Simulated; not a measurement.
**CsKICl: a vibration from a frozen displacement**

Computed with an electronic-structure code, DFT LDA, scalar-relativistic, plane waves, PAW. Cutoff 420 eV, Γ-centred 6×6×4 k-points, Gaussian smearing of 0.05 eV. Spin–orbit coupling is left out, which matters for the heavy elements here. No spin polarisation. Energies are free energies at this smearing, counted from the undisturbed cell; pressure is positive in compression.

The starting cell (as given, not relaxed at this level; it stands at -1.7 GPa, and it needn't be the usual structure):

```xyz
4
Lattice="4.9911 0.0000 0.0000 0.0000 4.9911 0.0000 0.0000 0.0000 7.5094" Properties=species:S:1:pos:R:3 pbc="T T T"
K     0.0000    0.0000    0.0000
Cs    2.4956    2.4956    3.7547
I     2.4956    2.4956    0.0000
Cl    0.0000    0.0000    3.7547
```

Every Cl atom is moved by x along the Cartesian unit vector (0.000, 1.000, 0.000); the cell and all other atoms stay fixed. The cell's volume is 187.07 Å³; the moved atoms weigh 35.450 u together and the others 298.908 u.

```csv
x (Å),ΔE (meV/cell),total force on the moved atoms along the move (eV/Å),pressure (GPa)
-0.1000,3.20,0.0644,-1.6413
-0.0500,0.80,0.0319,-1.6550
0.0000,0.00,0.0000,-1.6596
0.0750,1.80,-0.0481,-1.6493
```

Q: What frequency belongs to this motion?

A: The force constant is k = −dF/dx = 0.639 eV/Å², from the parabola through x = -0.0500, 0 and 0.0750. In every cell the moved atoms swing against the rest, so the mass is μ = m₁m₂/(m₁ + m₂) = 31.691 u, and ν̃ = 521.5 cm⁻¹ × √(|k|/μ) = 74 cm⁻¹, at this cell's pressure of -1.7 GPa. The pattern needn't be a normal mode: ν̃² is then a weighted mean of the squared nonzero frequencies at the zone centre of this cell, taken without macroscopic field, so it lies between the lowest and the highest of them.

Q: How far does the harmonic law reach?

A: At x = -0.100 Å, kx²/2 = 3.20 meV against the computed 3.20 meV (+0.2 %): the well is still close to harmonic there.

Timing: 3 of the runs behind this (LDA single point; inputs of 4 atoms) needed 8.6 to 22 s of wall time each, on one thread (processor not recorded). The program was a development build.
